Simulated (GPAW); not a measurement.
# SmSb (Fm-3m) in GPAW: convergence with k mesh

Aim: find how far k mesh must go before the results for SmSb settle, at LDA. This setting moves, with any that are tied to it; all else stays.

Program: GPAW 26.7.0. These are calculated values, not measurements. Logs are shortened: lines on timing, memory, paths and dates and some standing lists are left out, and cuts for length are marked. The log counts tension as positive stress, the text compression.

## Step 1: The crystal as given

The structure is cubic, space group Fm-3m (No. 225). The conventional cell has a = 6.268 Å, b = 6.268 Å, c = 6.268 Å, α = 90.00°, β = 90.00°, γ = 90.00°. Sm (site symmetry m-3m) has 6 Sb at 3.13 Å as nearest neighbours. Around Sb (site symmetry m-3m) lie 6 Sm at 3.13 Å.

## Step 2: With k mesh 2 × 2 × 2

Input file run.py:

```python
from ase import Atoms
from ase.dft.bandgap import bandgap
from ase.io import write
from ase.units import GPa
from gpaw import GPAW, PW

atoms = Atoms(['Sm', 'Sb'],
              cell=[[0.0, 3.134, 3.134],
                    [3.134, 0.0, 3.134],
                    [3.134, 3.134, 0.0]],
              scaled_positions=[[0.5, 0.5, 0.5],
                                [0.0, 0.0, 0.0]],
              pbc=True)
atoms.set_initial_magnetic_moments([5.0, 0.0])

calc = GPAW(mode=PW(800),
            xc='LDA',
            kpts={'size': (2, 2, 2), 'gamma': True},
            occupations={'name': 'fermi-dirac', 'width': 0.05},
            nbands=30,
            convergence={'density': 1e-05, 'energy': 1e-05},
            maxiter=100,
            txt='gpaw.txt')
atoms.calc = calc
energy = atoms.get_potential_energy()
forces = atoms.get_forces()
stress = atoms.get_stress()
calc.write('gs.gpw')
write('result.traj', atoms)
print(f'Energy: {energy:.6f} eV')
print('Forces (eV/A):')
print(forces.round(4))
print('Stress (GPa):', (stress / GPa).round(3))
print('Moments:', calc.get_magnetic_moments().round(3))
print('Fermi level:', round(calc.get_fermi_level(), 4), 'eV')
print(f'Gap: {bandgap(calc)[0]:.4f} eV, direct: {bandgap(calc, direct=True)[0]:.4f} eV')
```

Potentials or basis: the program's PAW data sets (release 1.2.1) made for this functional, pw.

Command:

```console
> OMP_NUM_THREADS=1 python run.py
```

gpaw.txt:

```text
__  _  _
 | _ |_)|_||  |
 |__||  | ||/\| - 26.7.0

Input parameters:
  mode=PW(ecut=800.0),
  convergence={'density': 1e-05, 'energy': 1e-05},
  kpts=MonkhorstPack(size=(2, 2, 2), gamma=True),
  maxiter=100,
  nbands=30,
  occupations=Occupations(name='fermi-dirac', width=0.05),
  xc=XC(name='LDA')

Diagonalizing LCAO Hamiltonian
Converting LCAO to pw mode

                 Sm

       Sb

Atoms  # Å, Bohr magnetons
|   | symbol |        x |        y |        z |    initial magnetic moments |
|---|--------|----------|----------|----------|-----------------------------|
| 0 |     Sm | 3.134000 | 3.134000 | 3.134000 | ( 0.0000,  0.0000,  5.0000) |
| 1 |     Sb | 0.000000 | 0.000000 | 0.000000 | ( 0.0000,  0.0000,  0.0000) |

Unit cell  # Å
| periodic |        x |        y |        z |  lengths |    angles |
|----------|----------|----------|----------|----------|-----------|
|      yes | 0.000000 | 3.134000 | 3.134000 | 4.432145 | 60.000000 |
|      yes | 3.134000 | 0.000000 | 3.134000 | 4.432145 | 60.000000 |
|      yes | 3.134000 | 3.134000 | 0.000000 | 4.432145 | 60.000000 |

Number of symmetries: 48
Symmetry operations  # r_c * U_cc + t_c -> r_c
|    | kind |            matrix            |
|----|------|------------------------------|
|  0 |  σ   |  1, 0, 0,  1, 0,-1,  1,-1, 0 |
|  1 |  C2  |  1, 0, 0,  1,-1, 0,  1, 0,-1 |
|  2 |  E   |  1, 0, 0,  0, 1, 0,  0, 0, 1 |
|  3 |  σ   |  1, 0, 0,  0, 0, 1,  0, 1, 0 |
|  4 |  C4  |  1, 0,-1,  1, 0, 0,  1,-1, 0 |
|  5 |  S6  |  1, 0,-1,  1,-1, 0,  1, 0, 0 |
|  6 |  σ   |  1, 0,-1,  0, 1,-1,  0, 0,-1 |
|  7 |  C3  |  1, 0,-1,  0, 0,-1,  0, 1,-1 |
|  8 |  S6  |  1,-1, 0,  1, 0, 0,  1, 0,-1 |
|  9 |  C4  |  1,-1, 0,  1, 0,-1,  1, 0, 0 |
| 10 |  C3  |  1,-1, 0,  0,-1, 1,  0,-1, 0 |
| 11 |  σ   |  1,-1, 0,  0,-1, 0,  0,-1, 1 |
| 12 |  σ   |  0, 1, 0,  1, 0, 0,  0, 0, 1 |
| 13 |  C4  |  0, 1, 0,  0, 1,-1, -1, 1, 0 |
| 14 |  C3  |  0, 1, 0,  0, 0, 1,  1, 0, 0 |
| 15 |  S6  |  0, 1, 0, -1, 1, 0,  0, 1,-1 |
| 16 |  C2  |  0, 1,-1,  1, 0,-1,  0, 0,-1 |
| 17 |  σ   |  0, 1,-1,  0, 1, 0, -1, 1, 0 |
| 18 |  S4  |  0, 1,-1,  0, 0,-1,  1, 0,-1 |
| 19 |  C4  |  0, 1,-1, -1, 1, 0,  0, 1, 0 |
| 20 |  C3  |  0, 0, 1,  1, 0, 0,  0, 1, 0 |
| 21 |  σ   |  0, 0, 1,  0, 1, 0,  1, 0, 0 |
| 22 |  S6  |  0, 0, 1,  0,-1, 1, -1, 0, 1 |
| 23 |  C4  |  0, 0, 1, -1, 0, 1,  0,-1, 1 |
| 24 |  S4  |  0, 0,-1,  1, 0,-1,  0, 1,-1 |
| 25 |  C3  |  0, 0,-1,  0, 1,-1,  1, 0,-1 |
| 26 |  C2  |  0, 0,-1,  0,-1, 0, -1, 0, 0 |
| 27 |  S6  |  0, 0,-1, -1, 0, 0,  0,-1, 0 |
| 28 |  S4  |  0,-1, 1,  1,-1, 0,  0,-1, 0 |
| 29 |  C4  |  0,-1, 1,  0, 0, 1, -1, 0, 1 |
| 30 |  C2  |  0,-1, 1,  0,-1, 0,  1,-1, 0 |
| 31 |  σ   |  0,-1, 1, -1, 0, 1,  0, 0, 1 |
| 32 |  C3  |  0,-1, 0,  1,-1, 0,  0,-1, 1 |
| 33 |  S6  |  0,-1, 0,  0, 0,-1, -1, 0, 0 |
| 34 |  S4  |  0,-1, 0,  0,-1, 1,  1,-1, 0 |
| 35 |  C2  |  0,-1, 0, -1, 0, 0,  0, 0,-1 |
| 36 |  C2  | -1, 1, 0,  0, 1, 0,  0, 1,-1 |
| 37 |  S6  | -1, 1, 0,  0, 1,-1,  0, 1, 0 |
| 38 |  S4  | -1, 1, 0, -1, 0, 1, -1, 0, 0 |
| 39 |  C3  | -1, 1, 0, -1, 0, 0, -1, 0, 1 |
| 40 |  S6  | -1, 0, 1,  0, 0, 1,  0,-1, 1 |
| 41 |  C2  | -1, 0, 1,  0,-1, 1,  0, 0, 1 |
| 42 |  C3  | -1, 0, 1, -1, 1, 0, -1, 0, 0 |
[... 95 lines left out ...]

Reference energy: -459673.885397  # eV

eigensolver:
  PPCG
  Converge bands: occupied
  niter=2

density mixing:
  MSR1-Mixer
  Pratt-step length: 0.05
  Maximum mixing coefficient: 0.75
  Old densities: 10
  SVD Regularization: 0.005
  Good broyden scale: 1.0
  Trust region scale: 1.0
  Backstep threshold: 4.0
  History deletion threshold: 6.0
  Fourier metric: weight=20.0, sigma=0.015

occupation numbers:
  Fermi-Dirac:
    width: 0.0500  # eV

poisson solver:
  ecut: 6400.0  # eV

xc functional:
  name: None

convergence criteria:
- Maximum integral of absolute [dens]ity change: 1e-05 electrons / valence electron
- Maximum [total energy] change in last 3 cyles: 1e-05 eV / valence electron
- Maximum integral of absolute [eigenst]ate change: 4e-08 eV^2 / valence electron
maximum number of iterations: 100

SCF iterations
|iter     | |      energy | eigst |  dens |  magmom |
|---------|-|-------------|-------|-------|---------|
|iter:   1| |  -19.787871 | +0.37 |       |  +5.0078|
|iter:   2| |  -15.222931 | -1.00 | -0.64 |  +4.9324|
|iter:   3| |  -15.378532 | -1.32 | -1.02 |  +4.8728|
|iter:   4| |  -14.758134 | -1.95 | -0.87 |  +4.9564|
|iter:   5| |  -14.771037 | -2.97 | -1.32 |  +5.1713|
|iter:   6| |  -14.802506 | -3.37 | -1.43 |  +5.4428|
|iter:   7| |  -14.816757 | -3.75 | -1.70 |  +5.6800|
|iter:   8| |  -14.816693 | -4.46 | -2.16 |  +5.7087|
|iter:   9| |  -14.817810 | -4.73 | -2.31 |  +5.7440|
|iter:  10| |  -14.818158 | -5.59 | -2.73 |  +5.7556|
|iter:  11| |  -14.818236 | -6.18 | -3.26 |  +5.7610|
|iter:  12| |  -14.818231c| -8.03c| -3.93 |  +5.7620|
|iter:  13| |  -14.818226c| -8.17c| -4.43 |  +5.7619|
|iter:  14| |  -14.818224c| -8.57c| -4.90 |  +5.7618|
|iter:  15| |  -14.818224c| -9.14c| -5.37c|  +5.7617|

Converged in 15 steps
Energy contributions relative to reference atoms: (reference = -459673.885397)

Energy contributions:
  Kinetic:         -16.946780
  Coulomb:          15.020882
  Zero:              0.950750
  External:          0.000000
  Xc:              -13.784353
  Entropy:          -0.117445
  Spinorbit:         0.000000
  ----------------------------
  Free energy:     -14.876947
  Extrapolated:    -14.818224

dipole moment: (-22.826262, -22.826262, -22.826262)  # |e|*Ang

Total magnetic moment: (0.000000, 0.000000, 5.761719)

Local magnetic moments
|        x |        y |         z |
|----------|----------|-----------|
| 0.000000 | 0.000000 |  5.430746 |  # Sm   0
| 0.000000 | 0.000000 | -0.096100 |  # Sb   1

Fermi level: 7.285
Eigenvalues  # (at kpt = [0.000, 0.000, 0.000])
| band index |      eig [eV] | occ [0-1] |      eig [eV] | occ [0-1] |
|------------|---------------|-----------|---------------|-----------|
|          0 |       -32.272 |     1.000 |       -29.846 |     1.000 |
|        ... |               |           |               |           |
|          6 |       -11.804 |     1.000 |        -9.951 |     1.000 |
|          7 |       -11.804 |     1.000 |        -9.951 |     1.000 |
|          8 |       -11.804 |     1.000 |        -9.951 |     1.000 |
|          9 |        -2.275 |     1.000 |        -2.218 |     1.000 |
|         10 |         6.699 |     1.000 |         7.877 |     0.000 |
|         11 |         6.699 |     1.000 |         7.877 |     0.000 |
|         12 |         6.699 |     1.000 |         7.877 |     0.000 |
|         13 |         7.116 |     0.967 |         9.437 |     0.000 |
|         14 |         7.234 |     0.735 |         9.437 |     0.000 |
|         15 |         7.234 |     0.735 |         9.437 |     0.000 |
|         16 |         7.234 |     0.735 |        10.335 |     0.000 |
|         17 |         8.813 |     0.000 |        10.335 |     0.000 |
|         18 |         8.813 |     0.000 |        10.570 |     0.000 |
|         19 |         8.813 |     0.000 |        10.920 |     0.000 |
|         20 |         8.838 |     0.000 |        10.920 |     0.000 |
|        ... |               |           |               |           |
|         29 |        20.139 |     0.000 |        20.760 |     0.000 |

No gap
No difference between direct/indirect transitions

Forces  # eV/Ang
|       x |       y |       z |
|---------|---------|---------|
| 0.00000 | 0.00000 | 0.00000 |  # Sm   0
| 0.00000 | 0.00000 | 0.00000 |  # Sb   1

Stress tensor  # eV/Ang^3
|         x |         y |         z |
|-----------|-----------|-----------|
|  0.001597 | -0.000000 | -0.000000 |
| -0.000000 |  0.001597 |  0.000000 |
| -0.000000 |  0.000000 |  0.001597 |

# Writing to gs.gpw (mode='')
```

stdout:

```text
Energy: -14.818224 eV
Forces (eV/A):
[[0. 0. 0.]
 [0. 0. 0.]]
Stress (GPa): [ 0.256  0.256  0.256  0.    -0.    -0.   ]
Moments: [ 5.431 -0.096]
Fermi level: 7.2851 eV
Gap: 0.0000 eV, direct: 0.0000 eV
```

Run time: 26 s. Hardware: 1 thread of Arm Neoverse V1, shared host; peak memory 0.23 GiB.

Results:

| Property | Result |
| --- | --- |
| Free energy | -14.8769 eV |
| Pressure | -0.3 GPa |
| Band gap on the k mesh | none (metal or under the smearing width) |
| Net moment | 5.76 μB per cell |
| Site moments | Sm +5.43; Sb -0.10 μB |

## Step 3: With k mesh 3 × 3 × 3

Changes to run.py since step 2:

```diff
@@ -17,3 +17,3 @@
             xc='LDA',
-            kpts={'size': (2, 2, 2), 'gamma': True},
+            kpts={'size': (3, 3, 3), 'gamma': True},
             occupations={'name': 'fermi-dirac', 'width': 0.05},
```

Potentials or basis: the program's PAW data sets (release 1.2.1) made for this functional, pw.

Command:

```console
> OMP_NUM_THREADS=1 python run.py
```

Wall time 31 s (1 thread of Arm Neoverse V1, shared host); peak memory 0.23 GiB.

What came out:

```
Free energy            : -15.3667 eV
Pressure               : 0.0 GPa
Band gap on the k mesh : none (metal or under the smearing width)
Net moment             : 5.50 μB per cell
Site moments           : Sm +5.37; Sb -0.07 μB
```

## Step 4: With k mesh 4 × 4 × 4

Changes to run.py since step 3:

```diff
@@ -17,3 +17,3 @@
             xc='LDA',
-            kpts={'size': (3, 3, 3), 'gamma': True},
+            kpts={'size': (4, 4, 4), 'gamma': True},
             occupations={'name': 'fermi-dirac', 'width': 0.05},
```

Command:

```console
> OMP_NUM_THREADS=1 python run.py
```

Run time: 55 s. Hardware: 1 thread of Arm Neoverse V1, shared host; peak memory 0.24 GiB.

Results (log left out):

* Free energy: -15.4059 eV
* Pressure: -0.5 GPa
* Band gap on the k mesh: none (metal or under the smearing width)
* Net moment: 5.51 μB per cell
* Site moments: Sm +5.36; Sb -0.05 μB

## Step 5: With k mesh 5 × 5 × 5

Changes to run.py since step 4:

```diff
@@ -17,3 +17,3 @@
             xc='LDA',
-            kpts={'size': (4, 4, 4), 'gamma': True},
+            kpts={'size': (5, 5, 5), 'gamma': True},
             occupations={'name': 'fermi-dirac', 'width': 0.05},
```

Command:

```console
> OMP_NUM_THREADS=1 python run.py
```

It took 68 s on 1 thread of Arm Neoverse V1, shared host; peak memory 0.25 GiB.

Results (log left out):

```yaml
Free_energy: -15.4052 eV
Pressure: -0.6 GPa
Band_gap_on_the_k_mesh: none (metal or under the smearing width)
Net_moment: 5.44 μB per cell
Site_moments: Sm +5.34; Sb -0.07 μB
```

## Step 6: With k mesh 6 × 6 × 6

Changes to run.py since step 5:

```diff
@@ -17,3 +17,3 @@
             xc='LDA',
-            kpts={'size': (5, 5, 5), 'gamma': True},
+            kpts={'size': (6, 6, 6), 'gamma': True},
             occupations={'name': 'fermi-dirac', 'width': 0.05},
```

Potentials or basis: the program's PAW data sets (release 1.2.1) made for this functional, pw.

Command:

```console
> OMP_NUM_THREADS=1 python run.py
```

Run time: 1.8 min. Hardware: 1 thread of Arm Neoverse V1, shared host; peak memory 0.27 GiB.

Results (log left out):

| Item | Value |
| --- | --- |
| Free energy | -15.4035 eV |
| Pressure | -0.6 GPa |
| Band gap on the k mesh | none (metal or under the smearing width) |
| Net moment | 5.43 μB per cell |
| Site moments | Sm +5.34; Sb -0.07 μB |

## Step 7: With k mesh 7 × 7 × 7

Changes to run.py since step 6:

```diff
@@ -17,3 +17,3 @@
             xc='LDA',
-            kpts={'size': (6, 6, 6), 'gamma': True},
+            kpts={'size': (7, 7, 7), 'gamma': True},
             occupations={'name': 'fermi-dirac', 'width': 0.05},
```

Command:

```console
> OMP_NUM_THREADS=1 python run.py
```

It took 2.1 min on 1 thread of Arm Neoverse V1, shared host; peak memory 0.28 GiB.

The run converged. Its results:

```
Free energy            : -15.3985 eV
Pressure               : -0.7 GPa
Band gap on the k mesh : none (metal or under the smearing width)
Net moment             : 5.39 μB per cell
Site moments           : Sm +5.33; Sb -0.08 μB
```

## Step 8: With k mesh 8 × 8 × 8

Changes to run.py since step 7:

```diff
@@ -17,3 +17,3 @@
             xc='LDA',
-            kpts={'size': (7, 7, 7), 'gamma': True},
+            kpts={'size': (8, 8, 8), 'gamma': True},
             occupations={'name': 'fermi-dirac', 'width': 0.05},
```

Command:

```console
> OMP_NUM_THREADS=1 python run.py
```

Wall time 3.1 min (1 thread of Arm Neoverse V1, shared host); peak memory 0.31 GiB.

It converged, with:

```
Free energy            : -15.3971 eV
Pressure               : -0.7 GPa
Band gap on the k mesh : none (metal or under the smearing width)
Net moment             : 5.39 μB per cell
Site moments           : Sm +5.33; Sb -0.08 μB
```

## Step 9: With k mesh 10 × 10 × 10

Changes to run.py since step 8:

```diff
@@ -17,3 +17,3 @@
             xc='LDA',
-            kpts={'size': (8, 8, 8), 'gamma': True},
+            kpts={'size': (10, 10, 10), 'gamma': True},
             occupations={'name': 'fermi-dirac', 'width': 0.05},
```

Potentials or basis: the program's PAW data sets (release 1.2.1) made for this functional, pw.

Command:

```console
> OMP_NUM_THREADS=1 python run.py
```

It took 5.1 min on 1 thread of Arm Neoverse V1, shared host; peak memory 0.39 GiB.

Results (log left out):

```
Free energy            : -15.3972 eV
Pressure               : -0.7 GPa
Band gap on the k mesh : none (metal or under the smearing width)
Net moment             : 5.39 μB per cell
Site moments           : Sm +5.33; Sb -0.08 μB
```

## Step 10: Summary

```tsv
k mesh	energy less the tightest run, at zero smearing (meV/atom)	pressure (GPa)	largest site moment (μB)	SCF cycles	CPU time (s)	peak memory (GiB)
2 × 2 × 2	259.21	-0.26	5.43	15	26	0.23
3 × 3 × 3	19.71	-0.04	5.37	15	31	0.23
4 × 4 × 4	-4.51	-0.46	5.36	14	55	0.24
5 × 5 × 5	-3.48	-0.63	5.34	15	68	0.25
6 × 6 × 6	-3.35	-0.64	5.34	15	110	0.27
7 × 7 × 7	-0.47	-0.67	5.33	15	130	0.28
8 × 8 × 8	0.03	-0.66	5.33	15	180	0.31
10 × 10 × 10	0.00	-0.65	5.33	16	300	0.39
```

Against the tightest run, the energy stays within 1 meV/atom from 7 × 7 × 7 on; the pressure stays within 0.1 GPa from 5 × 5 × 5 on; the largest site moment stays within 0.02 μB from 5 × 5 × 5 on. Meshes of other sizes hit other points, so gaps and Fermi surfaces needn't settle smoothly. The tightest run that finished is the yardstick and may itself not be fully converged.

Caveats: one-centre terms of the f shell are cut off; the magnetic or orbital state may not be the lowest; spin-orbit coupling is left out, which moves the levels of the heavy elements; without U or exact exchange the f levels are misplaced, which can close gaps and shift moments and volumes.
